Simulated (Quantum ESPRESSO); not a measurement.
Crystal: SnS2 (Berndtite-2T).

```
CELL_PARAMETERS angstrom
3.63900 0.00000 0.00000
-1.81950 3.15147 0.00000
0.00000 0.00000 5.86800
ATOMIC_POSITIONS crystal
Sn 0.00000 0.00000 0.00000
S 0.66667 0.33333 0.75000
S 0.33333 0.66667 0.25000
```

Base run:

| Property | Result |
| --- | --- |
| Program | Quantum ESPRESSO 7.5 |
| Functional | LDA |
| Potentials or basis | PseudoDojo 0.4.1 SR LDA standard |
| Cutoff | 980 eV |
| Density cutoff | 3918 eV |
| k mesh | 8 × 8 × 5 |
| Occupations | fermi-dirac, width 0.05 eV |
| Spin | no spin polarisation |

Its results: band gap on the k mesh 1.26 eV, indirect (least direct gap 1.71 eV); pressure -0.6 GPa; largest force 0.021 eV/Å.

Problem. The run is repeated on the same cell with these changes: functional from LDA to PBE; potentials or basis from PseudoDojo 0.4.1 SR LDA standard to PseudoDojo 0.4.1 SR PBE standard. What comes out?

Solution. Band gap on the k mesh 1.44 eV, indirect (least direct gap 1.95 eV); pressure 4.6 GPa; largest force 0.287 eV/Å.

Caveats: spin-orbit coupling is left out, which moves the levels of the heavy elements; some levels on the path didn't converge (some runs); this functional lacks dispersion, which binds the layers, so the pressure and a relaxed spacing across them are unreliable (some runs).

A k mesh can miss the band edges.

Wall time of the runs with 3 atoms in the input: LDA band structure, 2.1 min; PBE band structure, 2.1 min. They ran on one thread of Arm Neoverse V2. Each time covers all that its run computed. The hosts were shared with other jobs, which can slow a run.
